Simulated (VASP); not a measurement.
# AgI, self-consistent run: which settings are enough?

AgI, P6_3mc (no. 186), 4 atoms in the cell. LDA; PAW potentials I, Ag (LDA set). VASP 6.6.1.

Wanted: energy within 0.2 meV/atom; levels at the zone centre within 0.003 eV.

What the run is for: comparing ways to start.

Levels at the zone centre: counted from the valence top at that point.

POSCAR:
```
AgI
1.0
    4.5900000000      0.0000000000      0.0000000000
   -2.2950000000      3.9750566034      0.0000000000
    0.0000000000      0.0000000000      7.5200000000
I Ag
2 2
Direct
    0.3333333333      0.6666666667      0.5000000000
    0.6666666667      0.3333333333      0.0000000000
    0.3333333333      0.6666666667      0.1300000000
    0.6666666667      0.3333333333      0.6300000000
```

## How the run starts

| How the run starts | Energy less reference (meV/atom) | Levels at the zone centre, largest deviation (eV) | Time (s) |
|---|---|---|---|
| from scratch: 13 SCF iterations | 0.00 | 0.0000 | 14 |
| orbitals of a nearby geometry (ISTART 1): 13 + 11 SCF iterations (time of both runs) | 0.00 | 0.0002 | 29 |
| orbitals and density of a nearby geometry: 13 + 11 SCF iterations (time of both runs) | 0.00 | 0.0003 | 30 |
| density of a nearby geometry (ICHARG 1): 13 + 15 SCF iterations (time of both runs) | 0.00 | 0.0003 | 32 |
| orbitals in the old basis (ISTART 2), symmetry off: 13 + 10 SCF iterations (time of both runs) | -0.28 | 0.0004 | 89 |

Chosen: from scratch: 13 SCF iterations; no other choice that stays within half of the tolerance saves 30 % of the time.

The chosen settings are those of the reference run.

Values of the reference run: Levels at the zone centre: 0, 0, 1.123 eV from the valence top at Gamma.

## The input

INCAR:
```
GGA = CA
ISMEAR = 0
SIGMA = 0.03
LWAVE = False
LCHARG = False
ISIF = 2
PREC = Accurate
LASPH = True
LREAL = False
ALGO = Normal
EDIFF = 1E-6
NELM = 120
GGA_COMPAT = False
ENCUT = 400
EFERMI = MIDGAP
```

KPOINTS:
```
k-points
0
Gamma
  6 6 3
```

Commands:
```
cat potpaw_LDA.64/I/POTCAR potpaw_LDA.64/Ag/POTCAR > POTCAR
mpirun -np 1 vasp_std > vasp.out
```

The chosen input took VASP 6.6.1 14 s on 1 core (Intel Xeon Platinum 8559C (Emerald Rapids)), a shared host.

## An input that fails: restart asked without its files

VASP's message: ERROR: charge density could not be read from file CHGCAR for ICHARG>10.

Changes against the starting input:
```
- NELM = 120
+ NELM = 60
+ ICHARG = 11
```
